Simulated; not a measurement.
**SrMg2Sb2: do energies and stresses tell the same story?**

The calculation used an electronic-structure code, DFT r2SCAN, scalar-relativistic, plane waves, PAW.

Settings: cutoff 500 eV, Γ-centred mesh 9×9×4 on the computed 5-atom cell, Gaussian smearing of 0.02 eV; no spin polarisation.

Relaxed cell: P-3m1, a = 4.723 Å, b = 4.723 Å, c = 7.865 Å, α = 90.00°, β = 90.00°, γ = 120.00°, 5 atoms in the primitive cell. Whether it is the stable form of this composition wasn't checked.

Energies at zero smearing and pressures from the stress tensor, at volumes with shape and atoms relaxed:
```csv
V (Å³/atom),E − E(first) (meV/atom),P (GPa)
28.558,0.00,2.91
29.470,-11.98,1.34
30.381,-15.72,0.01
31.293,-12.39,-1.15
32.204,-3.00,-2.13
```

Q: Check P = −dE/dV between neighbouring volumes, and get the bulk modulus from the pressures alone.

A: With 1 eV/Å³ = 160.2 GPa:
```
middle V (Å³/atom)  −ΔE/ΔV (GPa) mean P (GPa)
            29.014         2.107         2.127
            29.925         0.657         0.675
            30.837        -0.586        -0.571
            31.748        -1.652        -1.639
```

The two differ by 0.02 GPa at most. The mean of two end pressures misses the average over a step by about ΔV² P″/12, up to 0.02 GPa here; with that taken off 0.00 GPa remains. Around V = 30.381 Å³/atom, the two neighbours give B = −V ΔP/ΔV = 30.381 × 2.49 / 1.823 = 41.5 GPa, against B0 = 41.3 GPa from the Birch–Murnaghan fit of the energies.

Cost: 6 runs of about 9.6 core-minutes in all, on Intel Xeon Platinum 8488C (Sapphire Rapids) (shared hosts).